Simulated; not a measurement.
**Rb2O: a hydrostatic pressure series**

The task here is to estimate one member of a computed series from the others.

Method: DFT PBE, scalar-relativistic, plane waves, PAW.

2 further runs of the same task are left out: 2 set aside as unsound or not needed.

### The system as given

The structure is cubic, space group Fm-3m (No. 225). Conventional cell: a = 6.869 Å, b = 6.869 Å, c = 6.869 Å, α = 90.00°, β = 90.00°, γ = 90.00°. Rb (site symmetry -43m) has 4 O at 2.97 Å as nearest neighbours. Around O (site symmetry m-3m) lie 8 Rb at 2.97 Å.

Coordinates:

```cif
data_structure
_symmetry_space_group_name_H-M 'Fm-3m'
_symmetry_Int_Tables_number 225
_cell_length_a 6.8687
_cell_length_b 6.8687
_cell_length_c 6.8687
_cell_angle_alpha 90.000
_cell_angle_beta 90.000
_cell_angle_gamma 90.000
_cell_volume 324.05
loop_
_atom_site_label
_atom_site_type_symbol
_atom_site_symmetry_multiplicity
_atom_site_Wyckoff_symbol
_atom_site_fract_x
_atom_site_fract_y
_atom_site_fract_z
_atom_site_occupancy
Rb1 Rb 8 c 0.25000 0.75000 0.75000 1
O1 O 4 a 0.00000 0.00000 0.00000 1
```

It is the result of an earlier relaxation at this level (volume 27.00 Å³/atom; gap on the mesh: 1.32 eV).

Set-up of the first run:

input.yaml

```yaml
crystal:
  lattice:
    - [0.0, 3.4456900842, 3.4456900842]
    - [3.4456900842, 0.0, 3.4456900842]
    - [3.4456900842, 3.4456900842, 0.0]
  atoms:
    - { symbol: Rb, position: [0.25, 0.25, 0.25] }
    - { symbol: Rb, position: [0.75, 0.75, 0.75] }
    - { symbol: O, position: [0.0, 0.0, 0.0] }
basis:
  ecutwfc: 420
kpoints:
  mp_grid: { grid: [8, 8, 8] }
hamiltonian:
  xc: pbe
scf:
  occupations: { method: gaussian, width: 0.02 }
output:
  forces: true
  stress: true
  eigenvalues: true
relax:
  adjacent_minimum: "off"
  f_tol: 0.008
  max_steps: 50
  cell: { stress_tol: 0.08, p_target: -1.0 }
```

Steps of the session up to this table: -1 GPa; Seeking the band edges at -1 GPa; Target pressure 1 GPa; The gap over the whole zone at 1 GPa; Relaxing at 4 GPa; Band edges over the zone at 4 GPa; Target pressure 12 GPa; The gap over the whole zone at 12 GPa; Target pressure 25 GPa; Seeking the band edges at 25 GPa; 50 GPa; Band edges over the zone at 50 GPa; Target pressure 90 GPa; Seeking the band edges at 90 GPa.

One of the session's tables, all rows but one given; the rest of the session is left out.

Lengths are those of the vectors of the cell that was run:

```
P (GPa)  V (Å³/atom)  a (Å)  b (Å)  c (Å)  ΔH (eV/atom)
     -1        28.27  4.932  4.932  4.932        -0.173
      0        27.00  4.857  4.857  4.857         0.000
      1        25.94  4.792  4.792  4.792         0.165
      4        23.72  4.652  4.652  4.652         0.628
     12            ?      ?      ?      ?             ?
     25        17.79  4.226  4.226  4.226         3.262
     50        15.16  4.007  4.007  4.007         5.809
     90        13.02  3.808  3.808  3.808         9.298
```

**Question.** Estimate the row for P (GPa) = 12.

Worked estimate for «V (Å³/atom)». A straight line through the neighbours (4, 23.72) and (25, 17.79) gives 23.72 + (17.79 − 23.72) × (12 − 4) / (25 − 4) = 21.46; a parabola fitted to 4 rows on both sides gives 21.25.

The run gave: V (Å³/atom): 20.46; a (Å): 4.428; b (Å): 4.428; c (Å): 4.428; ΔH (eV/atom): 1.722. In «V (Å³/atom)» the line misses by +1.00 and the parabola by +0.79.

ΔH is E + PV over the energy at zero pressure; a, b and c are the vectors of the computed cell.

Caveats from the session: Other structures may take over in this range; these runs cannot find them.

Time and hardware: 15 of the runs behind this (inputs of 3 atoms) took 3.4 to 16 s of wall time each (median 6.4 s), on 1 to 4 threads of Arm Neoverse V1 (where recorded). Among them: PBE cell relaxation, 4.8 s on 4 threads. Some hosts were shared, so the times are rough. The program was a development build.
